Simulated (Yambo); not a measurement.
# HgSe (F-43m) in Yambo: further runs

Aim: see how the results for HgSe move with the level of theory and the settings. Levels: PBE, LDA. Tasks: optical spectrum by the Bethe-Salpeter equation, Hartree-Fock levels, G0W0 quasiparticle levels.

Everything below comes from runs of Yambo 5.3.0. Logs are shortened: lines on timing, memory, paths and dates and some standing lists are left out, and cuts for length are marked.

**1. The structure**

Symmetry: F-43m, No. 216, cubic system. Conventional cell: a = 6.078 Å, b = 6.078 Å, c = 6.078 Å, α = 90.00°, β = 90.00°, γ = 90.00°. Hg (site symmetry -43m) is surrounded by 4 Se at 2.63 Å. Around Se (site symmetry -43m) lie 4 Hg at 2.63 Å.

**2. Optical spectrum by the Bethe-Salpeter equation, PBE**

bse4.in

```
optics
bse
bss
rim_cut
RandQpts= 1000000
RandGvec= 50 RL
BSKmod= "HF"
BSEmod= "retarded"
BSSmod= "d"
% BSEQptR
 1 | 1 |
%
% BSEBands
 17 | 21 |
%
BSENGexx= 20 Ry
BSENGBlk= 5 Ry
% BEnRange
 0 | 20 | eV
%
% BDmRange
 0.2 | 0.2 | eV
%
BEnSteps= 300
% BLongDir
 1 | 1 | 1 |
%
BSEprop= "abs"
WRbsWF
```

scf.in

```
&CONTROL
  calculation = 'scf'
  prefix = 'pwscf'
  outdir = './tmp'
  pseudo_dir = './pseudo'
/
&SYSTEM
  ibrav = 0
  A = 4.29779502
  nat = 2
  ntyp = 2
  ecutwfc = 86
  nbnd = 26
  occupations = 'smearing'
  smearing = 'fd'
  degauss = 0.00367493
  force_symmorphic = .true.
/
&ELECTRONS
  conv_thr = 4d-10
  electron_maxstep = 120
  mixing_beta = 0.5
/
ATOMIC_SPECIES
Hg   200.5920 Hg.upf
Se    78.9710 Se.upf
CELL_PARAMETERS alat
   0.0000000000    0.7071067805    0.7071067805
   0.7071067805    0.0000000000    0.7071067805
   0.7071067805    0.7071067805    0.0000000000
ATOMIC_POSITIONS alat
Hg     0.0000000000    0.0000000000    0.0000000000
Se     1.0606601708    1.0606601708    1.0606601708
K_POINTS automatic
8 8 8 0 0 0
```

nscf.in

```
&CONTROL
  calculation = 'nscf'
  prefix = 'pwscf'
  outdir = './tmp'
  pseudo_dir = './pseudo'
/
&SYSTEM
  ibrav = 0
  A = 4.29779502
  nat = 2
  ntyp = 2
  ecutwfc = 86
  nbnd = 48
  occupations = 'smearing'
  smearing = 'fd'
  degauss = 0.00367493
  force_symmorphic = .true.
/
&ELECTRONS
  conv_thr = 1d-08
  diago_full_acc = .true.
  diago_thr_init = 1d-06
/
ATOMIC_SPECIES
Hg   200.5920 Hg.upf
Se    78.9710 Se.upf
CELL_PARAMETERS alat
   0.0000000000    0.7071067805    0.7071067805
   0.7071067805    0.0000000000    0.7071067805
   0.7071067805    0.7071067805    0.0000000000
ATOMIC_POSITIONS alat
Hg     0.0000000000    0.0000000000    0.0000000000
Se     1.0606601708    1.0606601708    1.0606601708
K_POINTS automatic
6 6 6 0 0 0
```

Potentials or basis: PseudoDojo 0.5 SR PBE standard.

Launch:

```bash
$ OMP_NUM_THREADS=1 pw.x -in scf.in > scf.out
$ OMP_NUM_THREADS=1 pw.x -in nscf.in > nscf.out
$ cd tmp/pwscf.save; p2y; mv SAVE ../..; cd ../..
$ OMP_NUM_THREADS=1 yambo
$ mkdir -p bse4; ln -s $PWD/g0w00/ndb.RIM bse4/
$ OMP_NUM_THREADS=1 yambo -F bse4.in -J bse4 -C bse4_out
$ OMP_NUM_THREADS=1 ypp -J bse4 -C bse4_out -e s -b 1
```

Yambo's report:

```text
[... sections 02.01 to 02.04 as in the set-up run ...]

  [02.05] Energies & Occupations
  ==============================

  [X] === General ===
  [X] Electronic Temperature                        :  0.258606E-1   300.100    [eV K]
  [X] Bosonic    Temperature                        :  0.258606E-1   300.100    [eV K]
  [X] Finite Temperature mode                       : yes
  [X] El. density                                   :  0.64133E+24 [cm-3]
  [X] Fermi Level                                   :  9.158207 [eV]

  [X] === Gaps and Widths ===
  [X] Conduction Band Min                           :  9.158207 [eV]
  [X] Valence Band Max                              :  9.158207 [eV]
  [X] Filled Bands                                  :  16
  [X] Metallic Bands                                :  17  19
  [X] Empty Bands                                   :   20   48

  [X] === Metallic Characters ===
  [X] N of el / N of met el                         :  36.00000   3.99996
  [X] Average metallic occ.                         :  0.333330

  [WARNING] [X] Metallic system

 [03] Transferred momenta grid and indexing
 ==========================================

 IBZ Q-points                                      :  16
 BZ  Q-points                                      :  216

 K/Q-points units:
 rlu = crystal or reduced units; cc = cartesian coordinates; iku = interal k-units

 Q [ 1]         [rlu]:  0.000000  0.000000  0.000000
 Q [ 2]         [rlu]: -0.32479E-17 -0.32479E-17  0.16667
 Q [ 3]         [rlu]: -0.64959E-17 -0.64959E-17  0.33333
 Q [ 4]         [rlu]: -0.29406E-17 -0.29406E-17 -0.50000
 Q [ 5]         [rlu]: -0.15626E-16  0.16667      0.16667
 Q [ 6]         [rlu]: -0.43688E-16  0.16667      0.33333
 Q [ 7]         [rlu]:  0.30512E-17  0.16667      0.50000
 Q [ 8]         [rlu]: -0.29406E-17  0.16667     -0.33333
 Q [ 9]         [rlu]:  0.64959E-17  0.16667     -0.16667
 Q [10]         [rlu]: -0.31251E-16  0.33333      0.33333
 Q [11]         [rlu]:  0.14210E-16  0.33333      0.50000
 Q [12]         [rlu]:  0.34447E-17  0.33333     -0.33333
 Q [13]         [rlu]:  0.88237E-17 -0.50000     -0.50000
 Q [14]         [rlu]:  0.166667  0.333333  0.500000
 Q [15]         [rlu]:  0.166667  0.333333 -0.333333
 Q [16]         [rlu]:  0.166667 -0.500000 -0.333333

 [04] Coloumb potential Random Integration (RIM)
 ===============================================

 Summary of Coulomb integrals for non-metallic bands |Q|[au] RIM/Bare

 Q [1] 0.100000E-4 0.995870 * Q [2] 0.157917 1.063761
 Q [5] 0.182347 1.062849 * Q [9] 0.257878 1.025959
 Q [6] 0.302389 1.018550 * Q [3] 0.315835 1.016124
 Q [10] 0.364694 1.012926 * Q [8] 0.397416 1.010779
 Q [14] 0.407741 1.009939 * Q [7] 0.446658 1.008087
 Q [4] 0.473752 1.007625 * Q [11] 0.473752 1.007337
 Q [12] 0.515756 1.006397 * Q [15] 0.539390 1.005926
 Q [13] 0.547042 1.005879 * Q [16] 0.576632 1.005233

 [WARNING] [BS] User bands 17-21 break level degeneracy

 [05] Dipoles
 ============

  [05.01] Setup: observables and procedures
  =========================================

  [WF-Oscillators/G space/Transverse up loader] Normalization (few states)  min/max  :  0.39224E-16   1.0000

  [WR./bse4//ndb.dipoles]---------------------------------------------------------
   Brillouin Zone Q/K grids (IBZ/BZ)                :   16  216   16  216
   RL vectors                                       :   6303 [WF]
   Fragmentation                                    : yes
   Electronic Temperature                           :  300.1000 [K]
   Bosonic    Temperature                           :  300.1000 [K]
   DIP band range                                   :  17  21
   DIP band range limits                            :  19  17
   DIP e/h energy range                             : -1.000000 -1.000000 [eV]
   RL vectors in the sum                            :   6303
   [r,Vnl] included                                 : yes
   Bands ordered                                    : yes
   Direct v evaluation                              : no
   Approach used                                    : G-space v
   Dipoles computed                                 : R V P [G-space]
   Wavefunctions                                    : Perdew, Burke & Ernzerhof(X)+Perdew, Burke & Ernzerhof(C)

  [WARNING] [r,Vnl^pseudo] included in position and velocity dipoles.

  [WARNING] In case H contains other non local terms, these are neglected

 [06] Bethe Salpeter Equation driver
 ===================================

  [06.01] Bethe Salpeter Equation @q1
  ===================================

   [06.01.01] Transition pre-analysis @q1
   ======================================

   [06.01.02] Transition Groups build-up @q1
   =========================================

   [BSK] Transition groups (total):  16
   [BSK] Size (resonant):  1296
   [BSK]         (total):  1296
   [BSK] N. of matrices :  1

   [06.01.03] Loading Dipoles @q1
   ==============================

   [06.01.04] Independent Particles properties @q1
   ===============================================

   [WARNING] The system is a metal but Drude term not included.

   [06.01.05] BSE Kernel @q1 (Resonant CORRRELATION EXCHANGE)
   ==========================================================

   [BSE] Exchange components :   561
   [BSE] Correlation components :    89   387

   [06.01.06] Main kernel loop
   ===========================

   [WR./bse4//ndb.BS_Q1_CPU_0]-----------------------------------------------------
    Brillouin Zone Q/K grids (IBZ/BZ)                :   16  216   16  216
    RL vectors                                       :   6303 [WF]
    Coulomb cutoff potential                         : none
    Parallel CPUs
    Parallel Roles
    Fragmentation                                    : no
    BS kernel          wavefunctions                 : Perdew, Burke & Ernzerhof(X)+Perdew, Burke & Ernzerhof(C)
    Static diel. fun.  energies                      : Perdew, Burke & Ernzerhof(X)+Perdew, Burke & Ernzerhof(C)
    wavefunctions                                    : Perdew, Burke & Ernzerhof(X)+Perdew, Burke & Ernzerhof(C)
    [K] Identifier                                   :   8416
    [K] Dimension                                    :  1296
    [K] Bands                                        :  17  21
    [K] Exchange                                     : yes [res]
    [K] Correlation                                  : yes [res]
    [K] Kernel`s coupling                            : no
    [K] Exchange                                     : no [cpl]
    [K] Correlation                                  : no [cpl]
    [K] W interaction is bare                        : yes
    [K] ALDA kernel in R-space                       : no
    [K] RL vectors                                   :   561 [exchange]
    [K] RL vectors                                   :   89 [correlation]
    [K] E/h energy range                             : -1.000000 -1.000000 [eV]
    [K] Coupling range                               :  100.0000  100.0000 [o/o]
    [W] Interaction is diagonal                      : yes
    [W] Matrix size                                  :  1
    [RIM] RL components                              :   51 [col]
    [RIM] Random points                              :  1000000 [col]
    [SOC] Perturbative SOC                           : no
    [K] Kernel long-range exchange                   : BAR

   [06.01.07] Wave-Function Phases
   ===============================

   [BSE] WF phases found       :  64.29688 [o/o]

  [06.02] BSE solver(s) @q1
  =========================

  [06.03] Diago Solver @q1
  ========================

  [WR./bse4//ndb.BS_diago_Q1]-----------------------------------------------------
   BS kernel          energies                      : Perdew, Burke & Ernzerhof(X)+Perdew, Burke & Ernzerhof(C)
   [K] Identifier                                   :   8416
   [K] Dimension                                    :  1296
   [K] Bands                                        :  17  21
   [K] Exchange                                     : yes [res]
   [K] Correlation                                  : yes [res]
   [K] Kernel`s coupling                            : no
   [K] Exchange                                     : no [cpl]
   [K] Correlation                                  : no [cpl]
   [K] W interaction is bare                        : yes
   [K] ALDA kernel in R-space                       : no
   [K] RL vectors                                   :   561 [exchange]
   [K] RL vectors                                   :   89 [correlation]
   [K] E/h energy range                             : -1.000000 -1.000000 [eV]
   [K] Coupling range                               :  100.0000  100.0000 [o/o]
   [W] Interaction is diagonal                      : yes
   [W] Matrix size                                  :  1
   [RIM] RL components                              :   51 [col]
   [RIM] Random points                              :  1000000 [col]
   [SOC] Perturbative SOC                           : no
   [K] Kernel long-range exchange                   : BAR
   [BSS] Eigenstates included                       : yes
   [BSS] Field direction                            :  0.577350E-5  0.577350E-5  0.577350E-5
   [BSS] Eigenstates computed                       :  1296
   [BSS] Number of BSE matrices                     :  1
```

Run time: 1.9 min. Hardware: 1 thread of Arm Neoverse V1, shared host; peak memory 0.3 GiB.

Results:

| Quantity | Value |
| --- | --- |
| Band gap on the k mesh, mean-field level | none (metal or under the smearing width) |

Dielectric function (along the field direction of the input):
```
energy (eV)  real part  imaginary part
       0.27     -12.70           -2.29
       1.27     -22.48          -44.74
       2.34      11.30            5.57
       3.34       3.44            1.49
       4.41       1.46            1.30
       5.42       1.06            0.57
       6.49       1.00            0.16
       7.49       1.06            0.12
       8.56       0.99            0.04
       9.57       1.02            0.01
      10.64       1.03            0.00
      11.64       1.03            0.00
      12.71       1.03            0.00
      13.71       1.03            0.00
      14.78       1.03            0.00
      15.79       1.02            0.00
      16.86       1.02            0.00
      17.86       1.02            0.00
      18.93       1.02            0.00
      20.00       1.02            0.00
```

Caveat: the intraband (Drude) term of the metal is left out; the ground state has no gap, which makes the many-body step unreliable; the transitions start from uncorrected Kohn-Sham levels, so peaks lie too low; an unscreened exchange kernel binds far too strongly; spectra need much finer meshes, so this one isn't converged. Spin-orbit coupling is left out, which matters for the levels of Hg.

(Continued in part 2 of 5.)
